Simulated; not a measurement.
K, bcc: geometry optimisation

Computed with DFT, PBE, plane waves (420 eV) with PAW, scalar-relativistic.

k-point mesh 9×9×9, Fermi-Dirac smearing 0.1 eV, no spin polarisation. Cell and atoms relax.

Starting structure:

```xyz
1
Lattice="-2.6125 2.6125 2.6125 2.6125 -2.6125 2.6125 2.6125 2.6125 -2.6125" Properties=species:S:1:pos:R:3 pbc="T T T"
K     0.0000    0.0000    0.0000
```

Question: What cell does the relaxation end in?

Answer: Im-3m with a = 5.283 Å; 73.74 Å³ per atom against 71.32 at the start (3.4 %).

Question: How much energy does the relaxation gain?

Answer: 1.0 meV per atom.

Path of the relaxation (the plane waves are chosen anew near the end, which can shift the energy a little):

```tsv
step	E − E(final) (meV/atom)	V (Å³/atom)	P (GPa)	max force (eV/Å)
0	1.01	71.323	0.13	0.000
1	0.79	71.603	0.12	0.000
2	0.01	73.742	0.00	0.000
3	0.00	73.742	0.00	0.000
```

The PBE relaxation behind this took 6.1 s (wall time) on one thread (processor not recorded). The program was a development build.
